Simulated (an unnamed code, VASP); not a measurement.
This is a calculation of TiSe2 for VASP 6.6.1.

INCAR

```
SYSTEM = TiSe2
PREC = Accurate ; ENCUT = 520
EDIFF = 1E-8 ; ISMEAR = 0
SIGMA = 0.05 ; LREAL = .False.
LASPH = .True. ; NELM = 100
ALGO = Normal ; ISIF = 2
LWAVE = .False. ; LCHARG = .False.
LEFG = .True.
```

Contents of KPOINTS:

```
regular mesh
0
Gamma
  9 9 5
  0 0 0
```

File POSCAR:

```
TiSe2
3.536
    1.000000000000      0.000000000000      0.000000000000
   -0.500000000000      0.866025403790      0.000000000000
    0.000000000000      0.000000000000      1.697963800905
Se Ti
2 1
Direct
    0.6666666667      0.3333333333      0.7448000000
    0.3333333333      0.6666666667      0.2552000000
    0.0000000000      0.0000000000      0.0000000000
```

Potentials or basis: VASP PAW LDA potentials, release 64 (Se, Ti_sv).

Command:

```bash
$ cat potpaw_LDA.64/Se/POTCAR potpaw_LDA.64/Ti_sv/POTCAR > POTCAR
$ mpirun -np 1 vasp_std > vasp.out
```

Problem. Set up the same calculation for the unnamed code. Potentials there: unnamed-code PAW.

Solution. As run (the cutoff follows the program's own potentials):

File input.yaml:

```yaml
crystal:
  lattice:
    - [3.536, 0.0, 0.0]
    - [-1.768, 3.0622658278, 0.0]
    - [0.0, 0.0, 6.004]
  atoms:
    - { symbol: Se, position: [0.6666666667, 0.3333333333, 0.7448] }
    - { symbol: Se, position: [0.3333333333, 0.6666666667, 0.2552] }
    - { symbol: Ti, position: [0.0, 0.0, 0.0] }
hamiltonian:
  xc: lda
  pseudopotentials: { kind: paw }
kpoints:
  mp_grid: { grid: [9, 9, 5] }
scf:
  occupations: { method: gaussian, width: 0.05 }
output:
  forces: true
  stress: true
  eigenvalues: true
  efg: {}
```

Potentials or basis: unnamed-code PAW.

Command:

```bash
$ dft run input.yaml --threads 2 --pin off --max-ram 5632MiB --backend cpu --events-out ev --progress --plain --runs-dir out
```

Both were run:

|  | VASP | unnamed code | unnamed code less VASP |
| --- | --- | --- | --- |
| gap on the k mesh at the Fermi level (eV) | none | none | - |
| pressure (GPa) | -4.6 | -4.8 | -0.21 |
| largest component of the traceless stress (GPa) | 0.73 | 0.72 | -0.007 |
| rms of the force components (eV/Å) | 0.117 | 0.133 | +0.0164 |
| Vzz of the field gradient on the site that differs most (V/Å²) | -25.0 | -25.5 | -0.46 |

Atom by atom the forces differ by 0.016 eV/Å (rms over components). A gap of «none» marks a metal or a gap that the smearing closes. The two sets of potentials don't hold the same shells in valence.

Caveats: the PAW data sets come from PBE, with cores solved anew for the run's functional, which leaves a small shift of forces and pressure (unnamed code).

Time and hardware:

- unnamed code: 3 s of wall time on 2 threads of an Arm Neoverse V1, started by `dft run input.yaml --threads 2 --pin off --max-ram 5632MiB --backend cpu --events-out ev --progress --plain --runs-dir out`.

Each time is that of a single run on a host shared with other jobs, which can slow it. A time includes anything else that the run computed. The unnamed code was a development build. These times show the scale of the cost.
